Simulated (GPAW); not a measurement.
Runs of GPAW 26.7.0 on AlN. The structure is hexagonal, space group P6_3mc (No. 186). The conventional cell has a = 3.113 Å, b = 3.113 Å, c = 4.981 Å, α = 90.00°, β = 90.00°, γ = 120.00°. Al (site symmetry 3m) has 4 N at 1.89 Å as nearest neighbours. N (site symmetry 3m) is surrounded by 4 Al at 1.89 Å. 

```csv
task,level,potentials or basis,cell,k mesh,cutoff (eV),smearing,response ecut,frequency,extrapolate,vertex,qp bands,mesh quality,gap on the mesh (eV),pressure (GPa),largest force (eV/Å)
hybrid scf,r2SCAN-EpsX,"GPAW PAW data sets (gpaw-data 1.2.1), pw",as given,4 × 4 × 3,600,fermi-dirac 0.001 eV,-,-,-,-,-,coarse,6.63,-,-
relaxation of cell and atoms,AM05,"PAW data sets generated in the run's folder for this functional, pw",relaxed,7 × 7 × 4,800,fermi-dirac 0.05 eV,-,-,-,-,-,not flagged,(b),0.0,0.01
dielectric tensor,PBE,"GPAW PAW data sets (gpaw-data 1.2.1), pw",as given,8 × 8 × 5,600,fermi-dirac 0.001 eV,80 eV,-,-,-,-,not flagged,4.20,-,-
one-shot levels on a semilocal density,TPSS,"GPAW PAW data sets (gpaw-data 1.2.1), pw",as given,5 × 5 × 3,600,fermi-dirac 0.001 eV,-,-,-,-,-,coarse,(a),-,-
single point,LDA,"the program's PAW data sets (release 1.2.1) made for this functional, pw",as given,8 × 8 × 5,600,fermi-dirac 0.05 eV,-,-,-,-,-,not flagged,4.25,-10.6,(c)
single point,PBE,"GPAW PAW data sets (gpaw-data 1.2.1), pw",as given,8 × 8 × 5,600,fermi-dirac 0.05 eV,-,-,-,-,-,not flagged,4.20,-1.6,0.13
band structure,vdW-DF-cx,"GPAW PAW data sets (gpaw-data 1.2.1), pw",as given,7 × 7 × 4,800,fermi-dirac 0.05 eV,-,-,-,-,-,not flagged,4.29,-,0.14
```

Alike in all rows: no spin polarisation.

Problem. Fill in the values left out.

Solution. (a) 4.15; (b) 4.13; (c) 0.12.

Caveats: some runs use coarse meshes; the PAW data sets were made with another functional, which shifts forces and pressure a little (some runs); the cutoff is short for stress and forces, so pressures can be off by a GPa or more (some runs); exact exchange converges slowly with the k mesh, and this mesh is small (some runs); the scaled meta-GGA exchange is a class typed in the script (some runs); the real-space grid changes only in steps as the cell moves (some runs); the long-wavelength limit can be off by a per cent or two (some runs); energy and the plain gap are those of the semilocal run (some runs).

A k mesh can miss the band edges.

Timing: 7 timed runs behind this (inputs of 4 atoms) took 11 s to 19 min of wall time each (median 81 s), on one thread of various AMD EPYC, Arm Neoverse and Intel Xeon processors. Of these: PBE single point, 11 s; LDA single point, 26 s; vdW-DF-cx band structure, 58 s; AM05 cell relaxation, 1.9 min. This isn't a like-for-like benchmark. The hosts were shared, so the times are rough.
